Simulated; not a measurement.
FeSb:

```
Sb Fe
1.0
     4.06000    0.00000    0.00000
    -2.03000    3.51606    0.00000
     0.00000    0.00000    5.13000
Sb Fe
2 2
Direct
  0.66667 0.33333 0.75000
  0.33333 0.66667 0.25000
  0.00000 0.00000 0.50000
  0.00000 0.00000 0.00000
```

Base run:

* Program: an electronic-structure code
* Functional: PBE
* Potentials or basis: built-in PAW
* Cutoff: 420 eV (not typed: the program's choice for these potentials)
* k mesh: 8 × 8 × 5
* Occupations: fermi-dirac, width 0.05 eV
* Spin: collinear spin, ferromagnetic start
* Starting moments: [0.0, 0.0, 3.0, 3.0] μB

Its results: band gap on the k mesh none (metal or under the smearing width); pressure -3.9 GPa.

Q: After a change of settings the same cell gave: band gap on the k mesh none (metal or under the smearing width); pressure -7.7 GPa. Which change was it?
A. spin from collinear spin, ferromagnetic start to no spin polarisation
B. spin from collinear spin, ferromagnetic start to collinear spin, ferrimagnetic start; moments at the start from [0.0, 0.0, 3.0, 3.0] to [0.0, 0.0, 3.0, -1.5]
C. spin from collinear spin, ferromagnetic start to collinear spin, antiferromagnetic start; moments at the start from [0.0, 0.0, 3.0, 3.0] to [0.0, 0.0, 3.0, -3.0]
D. spin from collinear spin, ferromagnetic start to collinear spin, random start; moments at the start from [0.0, 0.0, 3.0, 3.0] to [0.0, 0.0, -0.56, 2.15]

A: A.

Cost: 5 timed runs behind this (PBE single point; inputs of 4 atoms) took 4.8 to 36 s of wall time each (median 28 s), on 2 threads of AMD EPYC 7571. Launch command: `dft run input.yaml --threads 2 --pin off --max-ram 5632MiB --backend cpu --events-out ev --progress --plain --runs-dir out`. The hosts were shared, and the program was a development build.
